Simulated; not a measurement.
Wanted: the native input for a run.

```
Task                : single point
Functional          : PBE
Potentials or basis : built-in PAW
Cutoff              : 250 eV
Density cutoff      : 1000 eV
k mesh              : 7 × 7 × 7
Occupations         : fermi-dirac, width 0.05 eV
Spin                : no spin polarisation
```

Crystal: Al2O3.

```xyz
10
Lattice="2.3988 1.3849 4.4627 -2.3988 1.3849 4.4627 0.0000 -2.7699 4.4627" Properties=species:S:1:pos:R:3 pbc="T T T"
Al    0.0000    0.0000    9.2806
Al    0.0000    0.0000    4.1075
Al    0.0000    0.0000    6.6941
Al    0.0000    0.0000    0.0000
O    -0.6910   -1.2973    5.4640
O    -1.4690   -0.0502    7.9241
O     0.7780   -1.2471    7.9241
O    -0.7780    1.2471    5.4640
O     1.4690    0.0502    5.4640
O     0.6910    1.2973    7.9241
```

Measurements of this composition are mostly on another form, of space group No. 167.

These files were run (other wordings do the same):

input.yaml

```yaml
crystal:
  lattice:
    - [2.3988000139, 1.3849478338, 4.4627087]
    - [-2.3988000139, 1.3849478338, 4.4627087]
    - [0.0, -2.7698956675, 4.4627087]
  atoms:
    - { symbol: Al, position: [0.69319815, 0.69319815, 0.69319815] }
    - { symbol: Al, position: [0.30680185, 0.30680185, 0.30680185] }
    - { symbol: Al, position: [0.5, 0.5, 0.5] }
    - { symbol: Al, position: [0.0, 0.0, 0.0] }
    - { symbol: O, position: [0.10797252, 0.39603771, 0.72036147] }
    - { symbol: O, position: [0.27963853, 0.89202748, 0.60396229] }
    - { symbol: O, position: [0.60396229, 0.27963853, 0.89202748] }
    - { symbol: O, position: [0.39603771, 0.72036147, 0.10797252] }
    - { symbol: O, position: [0.72036147, 0.10797252, 0.39603771] }
    - { symbol: O, position: [0.89202748, 0.60396229, 0.27963853] }
hamiltonian:
  xc: pbe
  pseudopotentials: { kind: paw }
kpoints:
  mp_grid: { grid: [7, 7, 7] }
scf:
  occupations: { method: fermi_dirac, width: 0.05 }
basis:
  ecutwfc: "250 eV"
output:
  forces: true
  stress: true
  eigenvalues: true
```

Potentials or basis: built-in PAW.

Launch:

```bash
$ dft run input.yaml --threads 4 --pin off --max-ram 11264MiB --backend cpu --events-out ev --progress --plain --runs-dir out
```

Results of the run:

The pressure is 11.3 GPa and the largest force is 0.678 eV/Å. The band gap on the k mesh is 5.83 eV, direct.

Caveat: odd divisions of the mesh miss points on the zone boundary, where band edges often lie, so the gap on the mesh can be too wide; the pressure holds a Pulay correction of +88.3 GPa for the finite cutoff; the cutoff lies under the one recommended for these potentials.

Wall time 2.3 s on 4 threads of Arm Neoverse N1, on a shared host, peak memory 0.37 GiB.
